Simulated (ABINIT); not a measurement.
Runs of ABINIT 10.8.3 (patched build) on TiB2. It takes space group P6/mmm (No. 191, hexagonal). Conventional cell: a = 3.029 Å, b = 3.029 Å, c = 3.228 Å, α = 90.00°, β = 90.00°, γ = 120.00°. Around Ti (site symmetry 6/mmm) lie 12 B at 2.38 Å. B (site symmetry -6m2) has 3 B at 1.75 Å as nearest neighbours. 

| task | level | potentials or basis | cell | k mesh | cutoff (eV) | fine-grid cutoff | cell freedom (optcell) | optimiser (ionmov) | cutoff smearing ecutsm (Ha) | force stop (Ha/bohr) | gap on the mesh (eV) | pressure (GPa) |
| --- | --- | --- | --- | --- | --- | --- | --- | --- | --- | --- | --- | --- |
| single point | PBE | PseudoDojo NC SR PBE v0.4.1 standard | as given | 8 × 8 × 6 | 952 | - | - | - | - | - | none | - |
| single point | PBE | unnamed-code NC PBE | as given | 8 × 8 × 6 | 952 | - | - | - | - | - | none | - |
| single point | PBEsol | JTH PAW PBE v2.0 | atoms moved at random | 8 × 8 × 6 | 354 | 707.496 eV | - | - | - | - | none | -3.8 |
| single point | PBE | PseudoDojo NC SR PBE v0.4.1 standard | cell relaxed | 8 × 8 × 6 | 1143 | - | - | - | - | - | none | 0.0 |
| positron lifetime | PBE | JTH PAW PBE v2.0 | as given | 7 × 7 × 6 | 354 | 707.496 eV | - | - | - | - | none | 0.8 |
| relaxation of cell and atoms | PBE | PseudoDojo NC SR PBE v0.4.1 standard | relaxed | 8 × 8 × 6 | 1143 | - | 2 | 2 | 0.5 | 2e-05 | none | 0.0 |
| single point | PBE | SPMS NC PBE v1.0 | as given | 8 × 8 × 6 | 707 | - | - | - | - | - | none | (a) |

Alike in all rows: no spin polarisation; smearing fermi-dirac 0.05 eV.

Task: Estimate the missing entries.

Result: (a) -0.9.

Caveats: the atomic spheres overlap (some runs); the PAW data sets were made with another functional, which shifts forces and pressure a little (some runs); the PAW basis is incomplete for the positron (some runs).

A gap of «none» marks a metal or a gap under the smearing width.

Time and hardware: 7 timed runs behind this (inputs of 3 atoms) needed 5.1 s to 2.7 min of wall time each (median 17 s), on 1 to 4 threads or MPI ranks of AMD EPYC 9R45 (Zen 5) or Arm Neoverse V2. Of these: PBE single point (4 runs), 8 to 32 s each on 1 to 4 threads or MPI ranks; PBEsol single point, 18 s on one thread; PBE cell relaxation, 2.7 min on one thread. Launch command of the longest: `abinit run.abi > log 2>&1`. Each time covers all that its run computed. The hosts were shared, so the times are rough.
